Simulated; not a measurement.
# KBr: from pressures at one cell to lattice constants

```cif
data_structure
_symmetry_space_group_name_H-M 'Fm-3m'
_symmetry_Int_Tables_number 225
_cell_length_a 6.5850
_cell_length_b 6.5850
_cell_length_c 6.5850
_cell_angle_alpha 90.000
_cell_angle_beta 90.000
_cell_angle_gamma 90.000
_cell_volume 285.54
loop_
_atom_site_label
_atom_site_type_symbol
_atom_site_symmetry_multiplicity
_atom_site_Wyckoff_symbol
_atom_site_fract_x
_atom_site_fract_y
_atom_site_fract_z
_atom_site_occupancy
K1 K 4 a 0.00000 0.00000 0.00000 1
Br1 Br 4 b 0.50000 0.00000 0.00000 1
```

The runs use the primitive cell with vectors (0.000, 3.292, 3.292), (3.292, 0.000, 3.292), (3.292, 3.292, 0.000) Å, to which the k mesh refers.

The cell is COD entry 1010046, as deposited and not checked against the literature; nothing was relaxed. It is an old determination, and later ones may differ.

All-electron LAPW, scalar-relativistic.

Sampling and basis: a Γ-centred 6×6×6 k mesh, Fermi–Dirac smearing of 0.01 eV, basis error target 1 meV/atom, no spin polarisation.

With PBE, a Birch–Murnaghan fit over five volumes gives V0 = 37.68 Å³/atom, B0 = 13.5 GPa and B0′ = 4.80. At the listed cell (35.69 Å³/atom) the functionals give these pressures:

```
functional  P (GPa)
       PBE     0.83
       LDA    -1.56
    PBEsol    -0.24
    r²SCAN     0.17
```

Taking the stiffness at this cell, B = B0 + B0′P = 17.4 GPa, to hold for all functionals, estimate each one's zero-pressure volume for this shape.

Murnaghan's form from the cell, V0 = V (1 − B0′P/B)^(−1/B0′), gives LDA 33.13, PBEsol 35.23, r²SCAN 36.04 Å³/atom, against 37.68 for PBE; in length, LDA -4.2 %, PBEsol -2.2 %, r²SCAN -1.5 % from PBE. Each functional's own stiffness differs, by 20 to 30 % at times, and the shifts of volume are uncertain by as much.

A second PBEsol run at V/V(cell) = 0.96 gives 0.41 GPa. Use both PBEsol points to improve its estimate.

The mean modulus over that step is −ΔP/Δln V = 16 GPa. A Murnaghan curve with the same B0′ through both points has B0 = 15 GPa and V0 = 35.13 Å³/atom, which replaces the first estimate of 35.23.

Cost: 9 timed runs behind this (inputs of 2 atoms) took 2.7 to 11 s of wall time each (median 4.2 s), on one thread (processor not recorded). The program was a development build.
